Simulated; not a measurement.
**AlHO2: consecutive steps of a trajectory**

All numbers below come from DFT PBE, scalar-relativistic, plane waves, PAW. The runs took a 420 eV cutoff, a shifted (0.5, 0.5, 0.5 steps) 2×2×2 mesh and Fermi–Dirac smearing (0.02 eV). The mesh is coarse. No spin polarisation.

16 atoms, starting at 1.00 times the perfect crystal's volume (space group Pmn2_1, the cell as given, not relaxed at this level); Langevin thermostat at 200 K (friction 0.005 fs⁻¹), fixed cell; 150 steps of 0.5 fs. The run is short and not equilibrated.

Positions in Å, velocities in 0.01 Å/fs, forces in eV/Å; dE is the potential energy from the first frame shown.

```xyz
16
Lattice="2.8315 -4.2221 0.0000 2.8315 4.2221 0.0000 -2.8315 0.0000 4.7128" Properties=species:S:1:pos:R:3:v100:R:3:forces:R:3 pbc="T T T" time_fs=25.00 dE_eV=0.0000 T_K=1604
Al    2.8114   -1.0562   -0.0280   -0.0371    0.0677    0.1317    0.4348    1.7846    0.9130
Al    2.8577    3.1753    0.0269    0.4884   -0.1032    0.4273    0.2176    2.2429    0.1965
Al    1.3933    0.9984    2.3868    0.1455   -0.2938    0.0067    0.4520   -1.8020   -0.0479
Al    1.3936   -3.2352    2.4040   -0.2518   -0.4832    0.0942    0.2199   -1.6524   -0.3435
H     2.9282   -1.3789    2.3958   -1.0825  -10.3948    6.1409   -0.5283    0.7498    0.8171
H     0.1065   -1.3398    2.3902   -0.8754  -11.0679    5.9131   -0.5899    0.4013    0.7942
H     1.3492    1.1535    4.8035    1.2051   10.7152    1.9951    0.4117    0.4768    0.7214
H    -1.3534    1.3534    4.8165   -1.1296   11.0130    5.6186   -0.1673   -0.8120    0.3671
O     0.0075    2.1085    3.1335    0.0094    0.0442   -0.1392    0.2417    0.0277   -1.1392
O    -0.0246   -2.1149    3.0949    0.4754    0.2576   -0.1346    0.6545    0.2637   -0.8423
O     1.4194    2.1314    0.7694   -0.0833   -0.0804   -0.5124   -0.0238   -0.1914   -0.6620
O     1.4028   -2.1268    0.7556   -0.1234   -0.2916   -0.0795   -0.0561   -1.3854   -1.2858
O     0.0047    0.0691    1.6185   -0.2897   -0.1676   -0.3870   -0.0177   -1.0895   -0.1129
O     2.8052    0.0419    1.6188    0.4217   -0.0518   -0.4312    0.4590   -0.8513   -0.0605
O    -1.3374   -0.0301    3.9697    0.0246   -0.0226   -0.4542   -1.0761    0.4469    0.2019
O     1.4645   -0.0848    3.9683   -0.4177    0.4272   -0.3742   -0.6321    1.3902    0.4829
16
Lattice="2.8315 -4.2221 0.0000 2.8315 4.2221 0.0000 -2.8315 0.0000 4.7128" Properties=species:S:1:pos:R:3:v100:R:3:forces:R:3 pbc="T T T" time_fs=25.50 dE_eV=0.1309 T_K=1527
Al    2.8112   -1.0558   -0.0273   -0.0355    0.1230    0.1353    0.4634    2.3131    0.9512
Al    2.8601    3.1748    0.0290    0.4832   -0.0814    0.4376    0.1293    2.7718    0.1837
Al    1.3941    0.9969    2.3868    0.1505   -0.3228   -0.0022    0.4227   -2.3131   -0.0417
Al    1.3922   -3.2377    2.4044   -0.2766   -0.5280    0.0673    0.2864   -2.1384   -0.3207
H     2.9223   -1.4298    2.4275   -1.2345   -9.6791    6.2900   -0.3579    1.8947   -0.2924
H     0.1014   -1.3944    2.4207   -1.1270  -10.4757    6.0625   -0.3681    1.5562   -0.2180
H     1.3558    1.2072    4.8145    1.4168   10.6930    2.4288    0.3293    0.1326    0.7064
H    -1.3592    1.4075    4.8454   -1.1734   10.2488    5.6350   -0.0432   -2.3878   -0.9203
O     0.0077    2.1087    3.1326    0.0493    0.0299   -0.1947    0.1067   -1.1434   -0.0055
O    -0.0222   -2.1136    3.0942    0.5139    0.2187   -0.1376    0.4255   -0.9405    0.1837
O     1.4191    2.1309    0.7667   -0.0652   -0.0753   -0.5509   -0.1334    1.3769    0.6891
O     1.4021   -2.1284    0.7552   -0.1405   -0.3268   -0.0917   -0.0043   -1.0088   -1.1376
O     0.0031    0.0681    1.6166   -0.3502   -0.1991   -0.3894   -0.0057   -0.8093   -0.1829
O     2.8074    0.0416    1.6167    0.4464   -0.0728   -0.4088    0.3698   -0.5932   -0.1131
O    -1.3374   -0.0301    3.9674   -0.0385   -0.0036   -0.4595   -1.0869    0.1892    0.1575
O     1.4623   -0.0826    3.9664   -0.4551    0.4454   -0.3983   -0.5334    1.1001    0.3605
16
Lattice="2.8315 -4.2221 0.0000 2.8315 4.2221 0.0000 -2.8315 0.0000 4.7128" Properties=species:S:1:pos:R:3:v100:R:3:forces:R:3 pbc="T T T" time_fs=26.00 dE_eV=0.6371 T_K=1265
Al    2.8110   -1.0551   -0.0266   -0.0543    0.1605    0.1669    0.5264    2.7630    0.9726
Al    2.8626    3.1745    0.0312    0.4914   -0.0356    0.4504    0.0071    3.2151    0.1551
Al    1.3948    0.9952    2.3869    0.1525   -0.3675    0.0207    0.3921   -2.7310   -0.0254
Al    1.3909   -3.2404    2.4048   -0.2634   -0.5772    0.0725    0.3512   -2.5347   -0.2943
H     2.9157   -1.4753    2.4586   -1.3454   -8.1316    5.7402   -0.1311    3.6119   -2.0581
H     0.0954   -1.4448    2.4508   -1.1883   -9.2682    5.5467   -0.0365    3.3920   -1.9355
H     1.3635    1.2612    4.8274    1.6331   10.7173    2.6441    0.2350   -0.5290    0.4076
H    -1.3652    1.4552    4.8722   -1.1646    8.2963    4.5993    0.1199   -4.6413   -2.8783
O     0.0080    2.1087    3.1315    0.1011   -0.0570   -0.2058   -0.0943   -2.8593    1.7671
O    -0.0196   -2.1126    3.0935    0.5222    0.1617   -0.1045    0.0799   -2.7927    1.8933
O     1.4188    2.1306    0.7640   -0.0306   -0.0043   -0.5133   -0.2839    3.5935    2.6888
O     1.4015   -2.1301    0.7546   -0.1131   -0.3383   -0.1258    0.0654   -0.3121   -0.7303
O     0.0015    0.0671    1.6146   -0.3181   -0.2158   -0.3737    0.0133   -0.5879   -0.2295
O     2.8096    0.0413    1.6145    0.4319   -0.0642   -0.4639    0.2885   -0.3921   -0.1425
O    -1.3377   -0.0302    3.9651   -0.0789   -0.0315   -0.4809   -1.0938   -0.0162    0.1503
O     1.4599   -0.0802    3.9644   -0.4986    0.4943   -0.4097   -0.4392    0.8210    0.2594
16
Lattice="2.8315 -4.2221 0.0000 2.8315 4.2221 0.0000 -2.8315 0.0000 4.7128" Properties=species:S:1:pos:R:3:v100:R:3:forces:R:3 pbc="T T T" time_fs=26.50 dE_eV=1.4771 T_K=860
Al    2.8107   -1.0541   -0.0257   -0.0478    0.2251    0.1682    0.6235    3.1159    0.9722
Al    2.8650    3.1745    0.0335    0.4674    0.0143    0.4555   -0.1468    3.5524    0.1067
Al    1.3956    0.9932    2.3869    0.1391   -0.4230   -0.0148    0.3618   -3.0307   -0.0011
Al    1.3896   -3.2434    2.4051   -0.2364   -0.6333    0.0724    0.4081   -2.8194   -0.2718
H     2.9087   -1.5117    2.4846   -1.4131   -5.9462    4.1237    0.1061    5.6347   -4.2086
H     0.0891   -1.4869    2.4762   -1.2140   -7.0208    4.1089    0.3575    5.6909   -4.1846
H     1.3721    1.3139    4.8409    1.8214   10.1150    2.5945    0.1358   -1.6009   -0.2807
H    -1.3710    1.4915    4.8916   -1.1290    5.6438    2.6549    0.2728   -7.0336   -5.0401
O     0.0086    2.1082    3.1305    0.1252   -0.1714   -0.1612   -0.3131   -4.8595    3.9157
O    -0.0170   -2.1120    3.0931    0.4815    0.0270   -0.0104   -0.3319   -5.0829    4.1226
O     1.4187    2.1309    0.7616   -0.0317    0.1366   -0.4019   -0.4241    5.9312    4.8810
O     1.4008   -2.1318    0.7539   -0.1457   -0.3284   -0.1636    0.1474    0.7859    0.0393
O     0.0000    0.0661    1.6128   -0.2779   -0.2010   -0.3625    0.0344   -0.4365   -0.2566
O     2.8117    0.0409    1.6122    0.4140   -0.0736   -0.4502    0.2183   -0.2556   -0.1508
O    -1.3381   -0.0303    3.9627   -0.0726   -0.0088   -0.4846   -1.1000   -0.1649    0.1741
O     1.4573   -0.0778    3.9624   -0.5390    0.4824   -0.3937   -0.3499    0.5730    0.1825
16
Lattice="2.8315 -4.2221 0.0000 2.8315 4.2221 0.0000 -2.8315 0.0000 4.7128" Properties=species:S:1:pos:R:3:v100:R:3:forces:R:3 pbc="T T T" time_fs=27.00 dE_eV=2.2632 T_K=498
Al    2.8105   -1.0529   -0.0248   -0.0490    0.2671    0.1925    0.7470    3.3584    0.9474
Al    2.8674    3.1747    0.0358    0.4925    0.0772    0.4390   -0.3265    3.7724    0.0372
Al    1.3963    0.9910    2.3869    0.1577   -0.4553    0.0113    0.3298   -3.1998    0.0261
Al    1.3885   -3.2468    2.4055   -0.2236   -0.6970    0.0621    0.4540   -2.9761   -0.2587
H     2.9021   -1.5348    2.5002   -1.1876   -2.8876    1.7259    0.2592    7.2232   -5.9341
H     0.0834   -1.5153    2.4920   -1.0320   -3.8415    1.7057    0.6613    7.6373   -6.1607
H     1.3810    1.3624    4.8538    1.7157    8.9555    2.3076    0.0516   -3.0741   -1.3995
H    -1.3762    1.5113    4.8982   -0.9360    1.9520   -0.3317    0.3380   -8.4112   -6.3379
O     0.0093    2.1070    3.1299    0.1280   -0.3235   -0.0406   -0.4526   -6.4201    5.6397
O    -0.0147   -2.1123    3.0934    0.4607   -0.1603    0.1591   -0.6551   -7.0110    6.0806
O     1.4185    2.1320    0.7600   -0.0275    0.3294   -0.2382   -0.4756    7.2525    6.2112
O     1.4000   -2.1334    0.7530   -0.1681   -0.2844   -0.1547    0.2244    2.2705    1.2107
O    -0.0015    0.0650    1.6110   -0.3016   -0.2189   -0.3725    0.0599   -0.3521   -0.2673
O     2.8139    0.0406    1.6099    0.4325   -0.0706   -0.4743    0.1559   -0.1822   -0.1447
O    -1.3385   -0.0304    3.9603   -0.1148   -0.0109   -0.4685   -1.1045   -0.2612    0.2197
O     1.4545   -0.0753    3.9605   -0.5791    0.4987   -0.3699   -0.2669    0.3735    0.1306
16
Lattice="2.8315 -4.2221 0.0000 2.8315 4.2221 0.0000 -2.8315 0.0000 4.7128" Properties=species:S:1:pos:R:3:v100:R:3:forces:R:3 pbc="T T T" time_fs=27.50 dE_eV=2.4664 T_K=405
Al    2.8102   -1.0514   -0.0238   -0.0442    0.3258    0.2245    0.8910    3.4821    0.8977
Al    2.8698    3.1753    0.0380    0.4841    0.1691    0.4556   -0.5263    3.8670   -0.0535
Al    1.3971    0.9886    2.3868    0.1757   -0.5254   -0.0172    0.2939   -3.2303    0.0501
Al    1.3874   -3.2503    2.4058   -0.2099   -0.7332    0.0816    0.4889   -2.9978   -0.2611
H     2.8962   -1.5409    2.5020   -1.1419    0.4782   -1.0900    0.2506    7.4944   -6.2360
H     0.0789   -1.5252    2.4933   -0.7424   -0.0422   -1.2781    0.6930    8.1035   -6.6674
H     1.3897    1.4034    4.8636    1.7480    7.0335    1.2632    0.0048   -4.7176   -2.7893
H    -1.3805    1.5112    4.8886   -0.8029   -1.8322   -3.3773    0.2835   -7.8253   -5.8339
O     0.0098    2.1049    3.1302    0.1022   -0.5122    0.1553   -0.4323   -6.6713    5.9445
O    -0.0124   -2.1136    3.0947    0.4413   -0.3811    0.3677   -0.7074   -7.4631    6.5812
O     1.4184    2.1342    0.7593   -0.0452    0.5431   -0.0542   -0.4056    6.6197    5.7484
O     1.3993   -2.1345    0.7523   -0.1356   -0.1549   -0.1239    0.2717    3.9106    2.6301
O    -0.0030    0.0639    1.6090   -0.2991   -0.2090   -0.4259    0.0911   -0.3275   -0.2629
O     2.8160    0.0403    1.6075    0.4258   -0.0354   -0.4694    0.0988   -0.1686   -0.1293
O    -1.3393   -0.0305    3.9580   -0.1755   -0.0443   -0.4469   -1.1050   -0.3061    0.2793
O     1.4515   -0.0727    3.9587   -0.6034    0.5313   -0.3561   -0.1908    0.2304    0.1021
16
Lattice="2.8315 -4.2221 0.0000 2.8315 4.2221 0.0000 -2.8315 0.0000 4.7128" Properties=species:S:1:pos:R:3:v100:R:3:forces:R:3 pbc="T T T" time_fs=28.00 dE_eV=1.9884 T_K=624
Al    2.8100   -1.0497   -0.0227   -0.0288    0.3811    0.2128    1.0478    3.4816    0.8259
Al    2.8722    3.1764    0.0402    0.4618    0.2598    0.4468   -0.7349    3.8290   -0.1671
Al    1.3980    0.9857    2.3868    0.1907   -0.5972   -0.0108    0.2556   -3.1172    0.0683
Al    1.3864   -3.2540    2.4062   -0.2032   -0.7317    0.0570    0.5142   -2.8855   -0.2790
H     2.8905   -1.5295    2.4891   -1.1901    3.8125   -3.7451    0.1062    6.2574   -4.8830
H     0.0763   -1.5157    2.4788   -0.3682    3.5324   -4.2227    0.4435    6.7483   -5.2817
H     1.3986    1.4329    4.8666    1.8094    4.4581   -0.3665    0.0058   -5.9995   -3.9790
H    -1.3842    1.4924    4.8646   -0.7213   -5.1862   -5.7429    0.1711   -5.7225   -3.8858
O     0.0102    2.1019    3.1314    0.0610   -0.6742    0.3007   -0.2747   -5.4255    4.5991
O    -0.0103   -2.1161    3.0971    0.4089   -0.5792    0.5634   -0.4813   -6.1018    5.2045
O     1.4182    2.1374    0.7594   -0.0344    0.6996    0.0978   -0.2750    4.4788    3.8471
O     1.3987   -2.1351    0.7518   -0.0985   -0.0573   -0.0486    0.2743    5.1827    3.8363
O    -0.0044    0.0628    1.6068   -0.2673   -0.2446   -0.4458    0.1256   -0.3610   -0.2452
O     2.8182    0.0401    1.6052    0.4657   -0.0402   -0.4480    0.0446   -0.2133   -0.1078
O    -1.3402   -0.0308    3.9558   -0.2075   -0.0576   -0.4533   -1.1026   -0.2961    0.3527
O     1.4485   -0.0701    3.9568   -0.6318    0.5400   -0.3720   -0.1201    0.1446    0.0945
```

**Question.** What is the next frame? The thermostat's random kicks make it one of many possible.

**Answer.**
```xyz
16
Lattice="2.8315 -4.2221 0.0000 2.8315 4.2221 0.0000 -2.8315 0.0000 4.7128" Properties=species:S:1:pos:R:3:v100:R:3:forces:R:3 pbc="T T T" time_fs=28.50 dE_eV=1.2326 T_K=986
Al    2.8099   -1.0475   -0.0216   -0.0163    0.4677    0.2193    1.2100    3.3527    0.7360
Al    2.8744    3.1778    0.0425    0.4080    0.3047    0.4391   -0.9430    3.6598   -0.3008
Al    1.3990    0.9827    2.3868    0.2071   -0.6225    0.0097    0.2169   -2.8690    0.0768
Al    1.3854   -3.2578    2.4064   -0.1980   -0.7995    0.0243    0.5322   -2.6413   -0.3071
H     2.8846   -1.5031    2.4645   -1.2106    6.2708   -5.5612   -0.0591    4.2502   -2.7033
H     0.0749   -1.4900    2.4512   -0.2778    6.2233   -6.2359    0.0988    4.4914   -2.9305
H     1.4078    1.4478    4.8602    1.8801    1.4330   -2.2866    0.0341   -6.3284   -4.3640
H    -1.3874    1.4593    4.8312   -0.5667   -7.4765   -7.0940    0.0799   -3.3225   -1.6395
O     0.0104    2.0981    3.1334    0.0163   -0.8384    0.4559   -0.0945   -3.4107    2.4263
O    -0.0083   -2.1194    3.1004    0.3991   -0.7112    0.7011   -0.1645   -3.8388    2.8709
O     1.4179    2.1412    0.7602   -0.0582    0.8054    0.1846   -0.1640    2.0365    1.6445
O     1.3982   -2.1349    0.7519   -0.0931    0.1658    0.0819    0.2516    5.5029    4.2318
O    -0.0057    0.0616    1.6046   -0.2683   -0.2354   -0.4501    0.1644   -0.4550   -0.2133
O     2.8206    0.0399    1.6029    0.4807   -0.0431   -0.4994   -0.0100   -0.3159   -0.0748
O    -1.3413   -0.0311    3.9535   -0.2419   -0.0722   -0.4333   -1.1004   -0.2247    0.4427
O     1.4453   -0.0673    3.9550   -0.6391    0.5586   -0.3655   -0.0524    0.1127    0.1044
```

Wall time of the runs with 16 atoms in the input: PBE single point, 0.68 s; PBE dynamics run, 70 s. They ran on 4 threads (processor not recorded). Launch command: `dft run input.yaml --threads 4 --pin off --max-ram 5120MiB --backend cpu --events-out ev --progress --plain --runs-dir out`. The times give a sense of scale, and aren't a controlled comparison. The program was a development build.
